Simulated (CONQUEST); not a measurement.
The system is BP.

```xyz
4
Lattice="3.2089 0.0000 0.0000 0.0000 3.2089 0.0000 0.0000 0.0000 4.5380" Properties=species:S:1:pos:R:3 pbc="T T T"
P     0.0000    1.6044    1.1345
P     1.6044    0.0000    3.4035
B     0.0000    0.0000    0.0000
B     1.6044    1.6044    2.2690
```

- Program: CONQUEST 1.3
- Task: single point
- Functional: PBE
- Potentials or basis: PseudoDojo NC PBE, DZP, grid cutoff 120 Ha
- k mesh: 8 × 8 × 6
- Occupations: fermi-dirac, width 0.05 eV
- Spin: no spin polarisation

On this cell: pressure 3.6 GPa; largest force zero by symmetry; band gap on the k mesh 1.23 eV.

The same run follows on a disturbed copy (atoms moved at random, drawn with an rms of 0.05 Å):

```xyz
4
Lattice="3.2089 0.0000 0.0000 0.0000 3.2089 0.0000 0.0000 0.0000 4.5380" Properties=species:S:1:pos:R:3 pbc="T T T"
P     1.5996    3.2074    3.4266
P     3.2040    1.6030    1.1576
B     1.5954    1.5743    2.2675
B     3.1999    3.1788    4.5365
```

Q: What changes?

A: The energy moves by +6.7 meV/atom; pressure 3.7 GPa; largest force 0.690 eV/Å; band gap on the k mesh 0.88 eV.

Forces in eV/Å, atoms in the order of the input:
```
P   -0.087 -0.513 -0.453
P   -0.087 -0.513 -0.453
B    0.084  0.511  0.453
B    0.084  0.511  0.453
```

Caveats: the basis of atomic orbitals isn't converged, which shifts pressures, moduli and gaps; the box holds several primitive cells, so bands are folded and the points are those of the box's own zone (some runs).

A k mesh can miss the band edges.

Of two timed runs behind this (PBE single point), the shorter needed 80 s of wall time and the longer 1.8 min, on one thread of AMD EPYC 7R13 (Zen 3) or Intel Xeon Platinum 8259CL (Skylake/Cascade Lake). Launch command: `Conquest`. The hosts were shared with other jobs, which can slow a run.
